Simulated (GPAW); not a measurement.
# Ir (P6_3/mmc) in GPAW: further runs, part 2 of 2

GPAW 26.7.0. Earlier steps stand in the parts before.

## (4) Relaxation of cell and atoms, PBEsol+D4

File run.py:

```python
from ase.calculators.mixing import SumCalculator
from ase.filters import FrechetCellFilter
from ase.io import read, write
from ase.optimize import BFGS
from dftd4.ase import DFTD4
from gpaw import GPAW, PW, setup_paths

setup_paths.insert(0, '.')

atoms = read('POSCAR')

calc = GPAW(mode=PW(600),
            xc='PBEsol',
            kpts={'size': (8, 8, 5), 'gamma': True},
            occupations={'name': 'fermi-dirac', 'width': 0.05},
            nbands=28,
            convergence={'density': 1e-05, 'forces': 0.0001},
            maxiter=150,
            txt='gpaw.txt')
atoms.calc = SumCalculator([calc, DFTD4(method='pbesol')])
opt = BFGS(FrechetCellFilter(atoms), trajectory='relax.traj', logfile='-')
done = opt.run(fmax=0.02, steps=60)
calc.write('gs.gpw')
write('result.traj', atoms)
print('Converged:', done)
print('Cell:', atoms.cell.cellpar().round(4))
print('Volume:', round(atoms.get_volume(), 4))
print(atoms.get_scaled_positions().round(5))
```

File POSCAR:

```
Ir
1.0
    2.7513778946      0.0000000000      0.0000000000
   -1.3756889473      2.3827631521      0.0000000000
    0.0000000000      0.0000000000      4.4622900000
Ir
2
Direct
    0.3333333333      0.6666666667      0.2500000000
    0.6666666667      0.3333333333      0.7500000000
```

Potentials or basis: PAW data sets generated in the run's folder for this functional, pw.

Run with:

```console
> gpaw-setup -f PBEsol Ir
> OMP_NUM_THREADS=1 python run.py
```

gpaw.txt:

```text
__  _  _
 | _ |_)|_||  |
 |__||  | ||/\| - 26.7.0

Input parameters:
  mode=PW(ecut=600.0),
  convergence={'density': 1e-05, 'forces': 0.0001},
  kpts=MonkhorstPack(size=(8, 8, 5), gamma=True),
  maxiter=150,
  nbands=28,
  occupations=Occupations(name='fermi-dirac', width=0.05),
  xc=XC(name='PBEsol')

Diagonalizing LCAO Hamiltonian
Converting LCAO to pw mode

          Ir

        Ir

Atoms  # Å, Bohr magnetons
|   | symbol |         x |        y |        z |    initial magnetic moments |
|---|--------|-----------|----------|----------|-----------------------------|
| 0 |     Ir | -0.000000 | 1.588509 | 1.115573 | ( 0.0000,  0.0000,  0.0000) |
| 1 |     Ir |  1.375689 | 0.794254 | 3.346718 | ( 0.0000,  0.0000,  0.0000) |
[... 194 lines left out ...]
Stress tensor  # eV/Ang^3
|        x |        y |        z |
|----------|----------|----------|
| 0.075492 | 0.000000 | 0.000000 |
| 0.000000 | 0.075492 | 0.000000 |
| 0.000000 | 0.000000 | 0.085064 |

Forces  # eV/Ang
|        x |       y |        z |
|----------|---------|----------|
| -0.00000 | 0.00000 |  0.00001 |  # Ir   0
|  0.00000 | 0.00000 | -0.00001 |  # Ir   1

Interpolating wave functions to new cell

          Ir

        Ir

Atoms  # Å, Bohr magnetons
|   | symbol |         x |        y |        z |    initial magnetic moments |
[... 241 lines left out ...]
|  8 |  σ   | -1, 0, 0,  1, 1, 0,  0, 0, 1 |
[... 113 lines left out ...]
SCF iterations
|iter     | |      energy | eigst |  dens |force |
|---------|-|-------------|-------|-------|------|
|iter:   1| |  -20.464365 | -1.79 |       |      |
|iter:   2| |  -20.459210 | -4.50 | -1.95 |      |
|iter:   3| |  -20.439818 | -3.44 | -1.99 |      |
|iter:   4| |  -20.440523 | -4.74 | -2.91 |      |
|iter:   5| |  -20.440938c| -4.53 | -3.17 |      |
|iter:   6| |  -20.440939c| -7.25 | -4.47 |      |
|iter:   7| |  -20.440938c| -8.14c| -4.60 |      |
|iter:   8| |  -20.440938c| -9.22c| -5.93c|      |
|iter:   9| |  -20.440938c| -9.99c| -6.27c|-3.71 |
|iter:  10| |  -20.440938c|-10.48c| -6.56c|-4.27c|

Converged in 10 steps
Energy contributions relative to reference atoms: (reference = -968695.763642)

Energy contributions:
  Kinetic:          13.053484
  Coulomb:         -11.252758
  Zero:             -0.508659
  External:          0.000000
  Xc:              -21.721274
  Entropy:          -0.023464
  Spinorbit:         0.000000
  ----------------------------
  Free energy:     -20.452670
  Extrapolated:    -20.440938
[... 50 lines left out ...]
Atoms  # Å, Bohr magnetons
|   | symbol |         x |        y |        z |    initial magnetic moments |
|---|--------|-----------|----------|----------|-----------------------------|
| 0 |     Ir | -0.000000 | 1.563216 | 1.095069 | ( 0.0000,  0.0000,  0.0000) |
| 1 |     Ir |  1.353785 | 0.781608 | 3.285209 | ( 0.0000,  0.0000,  0.0000) |

Unit cell  # Å
| periodic |         x |         y |        z |  lengths |     angles |
|----------|-----------|-----------|----------|----------|------------|
|      yes |  2.707570 |  0.000000 | 0.000000 | 2.707570 |  90.000000 |
|      yes | -1.353785 |  2.344825 | 0.000000 | 2.707570 |  90.000000 |
|      yes | -0.000000 | -0.000000 | 4.380278 | 4.380278 | 120.000000 |

Number of symmetries: 12
Symmetry operations  # r_c * U_cc + t_c -> r_c
|    | kind |            matrix            |
|----|------|------------------------------|
|  0 |  σ   |  1, 1, 0,  0,-1, 0,  0, 0, 1 |
|  1 |  S6  |  1, 1, 0, -1, 0, 0,  0, 0,-1 |
|  2 |  E   |  1, 0, 0,  0, 1, 0,  0, 0, 1 |
|  3 |  C2  |  1, 0, 0, -1,-1, 0,  0, 0,-1 |
|  4 |  C2  |  0, 1, 0,  1, 0, 0,  0, 0,-1 |
|  5 |  C3  |  0, 1, 0, -1,-1, 0,  0, 0, 1 |
|  6 |  S6  |  0,-1, 0,  1, 1, 0,  0, 0,-1 |
|  7 |  σ   |  0,-1, 0, -1, 0, 0,  0, 0, 1 |
|  8 |  σ   | -1, 0, 0,  1, 1, 0,  0, 0, 1 |
[... 604 lines left out ...]
Forces  # eV/Ang
|        x |        y |        z |
|----------|----------|----------|
|  0.00000 | -0.00000 |  0.00001 |  # Ir   0
| -0.00000 |  0.00000 | -0.00001 |  # Ir   1

# Writing to gs.gpw (mode='')
```

stdout:

```text
Step          Energy          fmax
BFGS:    0      -21.452989        1.707941
BFGS:    1      -21.527829        0.608416
BFGS:    2      -21.536355        0.067716
BFGS:    3      -21.536475        0.032258
BFGS:    4      -21.536517        0.028487
BFGS:    5      -21.536571        0.006870
Converged: True
Cell: [  2.709    2.709    4.3765  90.      90.     120.    ]
Volume: 27.8146
[[0.33333 0.66667 0.25   ]
 [0.66667 0.33333 0.75   ]]
```

It took 75 s on 1 thread of Arm Neoverse V2, shared host; peak memory 0.24 GiB.

Results:

```
Free energy                            : -21.5483 eV
Relaxed volume                         : 13.91 Å³/atom
Relaxed cell                           : a = 2.709 Å, b = 2.709 Å, c = 4.376 Å, α = 90.00°, β = 90.00°, γ = 120.00°
Space group after relaxing (to 0.05 Å) : P6_3/mmc (No. 194)
Energy gained by relaxing              : 41.8 meV/atom
Ionic steps                            : 6
Pressure after relaxing                : -0.1 GPa
Band gap on the k mesh                 : none (metal or under the smearing width)
Dispersion energy per atom             : -0.547 eV
```

The path:
| step | energy change (eV) | largest force (eV/Å) | pressure (GPa) | volume (Å³) |
| --- | --- | --- | --- | --- |
| 1 | 0.0000 | 0.0000 | -17.69 | 29.25 |
| 2 | -0.0748 | 0.0000 | -6.11 | 28.26 |
| 3 | -0.0834 | 0.0000 | 0.54 | 27.77 |
| 4 | -0.0835 | 0.0000 | 0.01 | 27.81 |
| 5 | -0.0835 | 0.0000 | -0.07 | 27.82 |
| 6 | -0.0836 | 0.0000 | -0.06 | 27.81 |

Final structure:
```
CELL_PARAMETERS angstrom
2.70901 0.00000 0.00000
-1.35450 2.34607 0.00000
0.00000 0.00000 4.37646
ATOMIC_POSITIONS crystal
Ir 0.33333 0.66667 0.25000
Ir 0.66667 0.33333 0.75000
```

Levels at points of the mesh, in eV from the Fermi level:
```
           k point  band 13  band 14  band 15  band 16  band 17  band 18
(0.00, 0.00, 0.00)    -3.26    -2.46    -2.46    -0.86     0.31     0.31
(0.50, 0.50, 0.00)    -3.03     0.75     1.08     1.20     3.05     4.52
```

Caveat: the real-space grid changes only in steps as the cell moves; pairwise dispersion overbinds metals, which lowers pressure and volume. The run has no spin-orbit coupling, so splittings on Ir are missing.

## (5) Overview

```tsv
level	gap on the mesh (eV)	pressure (GPa)	relaxed volume (Å³/atom)
PBEsol+D3(BJ)	none	0.0	13.81
PBEsol+D3(BJ)+ATM	none	-0.1	13.89
PBEsol+D4	none	-0.1	13.91
```

Alike in all rows: task relaxation of cell and atoms; potentials or basis PAW data sets generated in the run's folder for this functional, pw; no spin polarisation; cell relaxed; k mesh 8 × 8 × 5; cutoff (eV) 600; smearing fermi-dirac 0.05 eV.

Caveats: the real-space grid changes only in steps as the cell moves; pairwise dispersion overbinds metals, which lowers pressure and volume.

Total energies depend on the potentials used, so only differences within one code and one set of settings carry meaning.
